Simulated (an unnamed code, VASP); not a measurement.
# TaN: VASP and the unnamed code over several settings

```xyz
2
Lattice="2.9575 0.0000 0.0000 -1.4787 2.5612 0.0000 0.0000 0.0000 2.9021" Properties=species:S:1:pos:R:3 pbc="T T T"
Ta    0.0000    0.0000    1.4510
N     1.4787    0.8537    0.0000
```

Change from the starting cell: volume scaled by 1.02.

Single points on this cell with VASP 6.6.1 and the unnamed code. Each row is one pair of runs. Alike in all rows: spin: off; k mesh: 10 × 10 × 9; smearing: fermi-dirac, width 0.05 eV; VASP's potentials, cutoff: VASP PAW PBE potentials, release 64 (Ta_pv, N), 520 eV.

```csv
level,"unnamed code's potentials, cutoff","gap on the k mesh at the Fermi level (eV), VASP","gap on the k mesh at the Fermi level (eV), the unnamed code","pressure (GPa), VASP","pressure (GPa), the unnamed code","largest component of the traceless stress (GPa), VASP","largest component of the traceless stress (GPa), the unnamed code"
PBE,"unnamed-code PAW, 420 eV",none,none,-1.5,-2.1,0.29,0.18
r2SCAN,"unnamed-code PAW, 500 eV",none,none,-5.6,-7.1,0.07,0.08
PBEsol,"unnamed-code PAW, 420 eV",none,none,-10.7,-11.4,0.61,0.73
```

Pressure (GPa): the two programs differ by at most 1.49; largest component of the traceless stress (GPa): the two programs differ by at most 0.12.

A gap of «none» marks a metal or a gap that the smearing closes.

Caveats: the PAW data sets were made with another functional, which shifts forces and pressure a little (VASP); the pressure holds a Pulay correction of +0.4 GPa for the finite cutoff (unnamed code); the PAW data sets come from PBE, with cores solved anew for the run's functional, which leaves a small shift of forces and pressure (unnamed code); the pressure holds a Pulay correction of +0.5 GPa for the finite cutoff (unnamed code).

Wall times: PBE single point in the unnamed code, 2.2 s on one thread; PBEsol single point in the unnamed code, 2.8 s on one thread; r2SCAN single point in the unnamed code, 3 s on 2 threads. They ran on various AMD EPYC, Arm Neoverse and Intel Xeon processors. The hosts were shared with other jobs. The unnamed code was a development build.
